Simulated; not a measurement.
**ScF3: where the heat goes in a short trajectory**

Level of theory: DFT PBE, scalar-relativistic, plane waves, PAW. The runs took a 420 eV cutoff, a shifted (0.5, 0.5, 0.5 steps) 2×2×2 mesh and Fermi–Dirac smearing (0.22 eV). The mesh is coarse. No spin polarisation.

16 atoms start on the lattice sites below (V = 288.3 Å³, 1.10 times the source cell's; static pressure -5.94 GPa, largest force component 0.09 eV/Å) with velocities drawn for 2600 K; Langevin thermostat aiming at the same temperature, at which the real crystal may have melted, fixed cell, 46 steps of 2 fs.

```
CELL_PARAMETERS angstrom
-5.88690 0.00000 0.00000
-2.94345 5.09821 0.00000
-2.94345 1.69940 -9.60714
ATOMIC_POSITIONS crystal
Sc 0.75000 0.75000 0.75000
Sc 0.25000 0.25000 0.25000
Sc 0.50000 0.50000 0.50000
Sc 0.00000 0.00000 0.00000
F 0.64842 0.60158 0.62500
F 0.14842 0.10158 0.12500
F 0.12500 0.64842 0.62500
F 0.62500 0.14842 0.12500
F 0.60158 0.12500 0.62500
F 0.10158 0.62500 0.12500
F 0.85158 0.89842 0.87500
F 0.35158 0.39842 0.37500
F 0.37500 0.85158 0.87500
F 0.87500 0.35158 0.37500
F 0.89842 0.37500 0.87500
F 0.39842 0.87500 0.37500
```

| t (fs) | T (K) | kinetic energy (meV/atom) | potential energy over the first frame (meV/atom) | P with the kinetic part (GPa) |
| --- | --- | --- | --- | --- |
| 0.0 | 2438 | 315.1 | 0.0 | -4.07 |
| 6.0 | 1820 | 235.3 | 27.8 | -3.71 |
| 12.0 | 1816 | 234.7 | 78.1 | -2.45 |
| 18.0 | 1807 | 233.6 | 117.6 | -1.92 |
| 24.0 | 1636 | 211.5 | 143.2 | -2.00 |
| 30.0 | 1813 | 234.4 | 177.4 | -1.99 |
| 36.0 | 1652 | 213.5 | 250.0 | -0.91 |
| 42.0 | 1480 | 191.3 | 305.1 | 0.64 |
| 48.0 | 1825 | 235.9 | 300.5 | 1.40 |
| 54.0 | 2593 | 335.2 | 270.2 | 1.25 |
| 60.0 | 3241 | 418.9 | 245.0 | 0.72 |
| 66.0 | 3219 | 416.0 | 243.8 | -0.04 |
| 72.0 | 2174 | 281.0 | 290.4 | -0.87 |
| 78.0 | 2243 | 289.9 | 342.0 | -1.06 |
| 84.0 | 2174 | 281.0 | 354.2 | -2.06 |
| 90.0 | 2874 | 371.5 | 342.8 | -2.14 |

T counts 3N degrees of freedom. Means over every step of the second half, not only the rows shown: T = 2492 K, kinetic energy 322.1 meV/atom, potential energy 298.9 meV/atom, P = -0.38 GPa.

**Question.** Does the potential energy follow equipartition for harmonic vibrations?

**Answer.** In a harmonic crystal each vibration holds as much potential as kinetic energy on average; T is counted on all 3N degrees of freedom here, and the thermostat also drives the centre of mass, which has no potential energy, so the share is (N − 1)/N of the kinetic energy, 302.0 meV/atom. The run has 298.9, a ratio of 0.99. That is near one, as for a crystal vibrating about its sites. So short a run gives a rough mean. Electronic entropy is part of the potential energy at this smearing.

**Question.** Split the rise of pressure into the kinetic part and the rest. Can a thermal Grüneisen parameter be estimated?

**Answer.** The program counts the kinetic part as N k_B T/V = 1.91 GPa. The pressure lies 5.55 GPa over the static one in all, so the forces add 3.65 GPa. For a harmonic mode with ω ∝ V^(−γ) and an amplitude that scales with the cell, the forces add (2γ − 2/3)U/V, which needs no equipartition; when U equals the kinetic energy K, this and the kinetic part 2K/(3V) sum to the Mie–Grüneisen γE_th/V. With U = N × 298.9 meV, γ = 1/3 + V ΔP_forces/(2U) = 1.02, for harmonic vibrations a mean over the modes weighted by their potential energy, for uniform scaling of the cell (in a layered or otherwise anisotropic crystal this differs from γ under hydrostatic pressure). Most solids fall between 1 and 3, and tetrahedral, framework and layered ones often lower; anharmonic motion and pressure swings in a cell of 16 atoms make this value uncertain by tenths or more. The mean pressure differs by 2.3 GPa between the two halves of this window, worth 0.4 in γ, so slow motion isn't averaged out and the value is a rough guess.

Cost: 1 run of about 7.1 core-minutes (earlier runs that led there not counted), on Intel Xeon Platinum 8375C (Ice Lake) (shared hosts).